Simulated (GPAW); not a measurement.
Runs of GPAW 26.7.0 on AlN. Symmetry: F-43m, No. 216, cubic system. The conventional cell has a = 4.368 Å, b = 4.368 Å, c = 4.368 Å, α = 90.00°, β = 90.00°, γ = 90.00°. Al (site symmetry -43m) is surrounded by 4 N at 1.89 Å. Around N (site symmetry -43m) lie 4 Al at 1.89 Å. Measurements of this composition are mostly on another form, of space group No. 186.

| task | level | potentials or basis | cell | optimizer | fmax | max steps | target pressure | convergence | gap on the mesh (eV) | pressure (GPa) |
| --- | --- | --- | --- | --- | --- | --- | --- | --- | --- | --- |
| relaxation of cell and atoms | PBEsol | PAW data sets generated in the run's folder for this functional, pw | relaxed to 5 GPa | BFGS | 0.02 eV/Å | 60 | 5 GPa | density=1e-05 forces=0.0001 | (c) | 5.0 |
| band structure | r4SCAN | GPAW PAW data sets (gpaw-data 1.2.1), pw | as given | - | - | - | - | - | 3.96 | (a) |
| band structure | rSCAN | GPAW PAW data sets (gpaw-data 1.2.1), pw | as given | - | - | - | - | - | 3.97 | (b) |
| relaxation of cell and atoms | PBEsol | PAW data sets generated in the run's folder for this functional, pw | relaxed to 10 GPa | BFGS | 0.02 eV/Å | 60 | 10 GPa | density=1e-05 forces=0.0001 | 3.20 | 10.2 |
| relaxation of cell and atoms | PBEsol | PAW data sets generated in the run's folder for this functional, pw | relaxed to 20 GPa | BFGS | 0.02 eV/Å | 60 | 20 GPa | density=1e-05 forces=0.0001 | 3.21 | 20.0 |
| band structure | PBEint | PAW data sets generated in the run's folder for this functional, pw | as given | - | - | - | - | - | 3.16 | 4.2 |

Alike in all rows: no spin polarisation; k mesh 10 × 10 × 10; cutoff (eV) 800; smearing fermi-dirac 0.05 eV.

Question: Estimate the missing entries.

Answer: (a) 1.0; (b) -0.2; (c) 3.19.

Caveats: the real-space grid changes only in steps as the cell moves (some runs); the PAW data sets were made with another functional, which shifts forces and pressure a little (some runs).

A k mesh can miss the band edges.

Runs at the PBE level aren't shown here.

Wall-clock times with 2 atoms in the input: PBEint band structure, 11 s; rSCAN band structure, 25 s; r4SCAN band structure, 26 s; PBEsol cell relaxation (3 runs), 28 to 31 s each. They ran on one thread of AMD EPYC 9R45 (Zen 5) or Arm Neoverse V2. Each time covers all that its run computed. The hosts were shared, so the times are rough.
